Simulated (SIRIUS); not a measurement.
Input of a SIRIUS 7.10.0 run:

The input sirius.json:

```json
{
  "control": {
    "processing_unit": "cpu",
    "verbosity": 2,
    "num_bands_to_print": 16,
    "print_forces": true,
    "print_stress": true
  },
  "parameters": {
    "electronic_structure_method": "pseudopotential",
    "xc_functionals": ["XC_GGA_X_PBE_SOL", "XC_GGA_C_PBE_SOL"],
    "gk_cutoff": 9.2,
    "pw_cutoff": 18.4,
    "ngridk": [10, 10, 8],
    "shiftk": [0, 0, 0],
    "smearing": "fermi_dirac",
    "smearing_width": 0.0018374661,
    "num_bands": 16,
    "num_mag_dims": 0,
    "num_dft_iter": 100,
    "energy_tol": 1e-08,
    "density_tol": 1e-06
  },
  "iterative_solver": {
    "type": "davidson",
    "min_tolerance": 1e-09,
    "tolerance_scale": [0.1, 0.25]
  },
  "mixer": {
    "type": "anderson",
    "beta": 0.7,
    "max_history": 8
  },
  "settings": {
    "tol_ne": 1e-10,
    "pseudo_grid_cutoff": 6.5
  },
  "unit_cell": {
    "lattice_vectors": [
      [1.0, 0.0, 0.0],
      [-0.5, 0.866025403794, 0.0],
      [0.0, 0.0, 1.068195315078]
    ],
    "lattice_vectors_scale": 5.7277598837,
    "atom_coordinate_units": "lattice",
    "atom_types": ["Ti", "O"],
    "atom_files": {
      "O": "O.json",
      "Ti": "Ti.json"
    },
    "atoms": {
      "Ti": [
        [0.670708, 0.353175, -0.007625]
      ],
      "O": [
        [0.002135, -0.003948, 0.499658]
      ]
    }
  }
}
```

Potentials or basis: PseudoDojo 0.4.1 PBEsol standard (scalar relativistic).

The run is started by

```bash
$ upf_to_json O.upf
$ upf_to_json Ti.upf
$ OMP_NUM_THREADS=1 sirius.scf --input=sirius.json --output=out.json --task=0
```

Predict the band gap on the k mesh.

0.15 eV.

Predict the largest force.

0.105 eV/Å.

Stress tensor (GPa, compression positive):
```
-31.96  -1.00   0.05
 -1.00 -35.55  -0.13
  0.05  -0.13 -53.58
```

Caveat: the cell as given lies far from equilibrium. A k mesh can miss the band edges.

Run time: the PBEsol single point behind this (2 atoms in its input) took 4.7 min on one thread of Arm Neoverse V2. The host was shared with other jobs, which can slow a run.
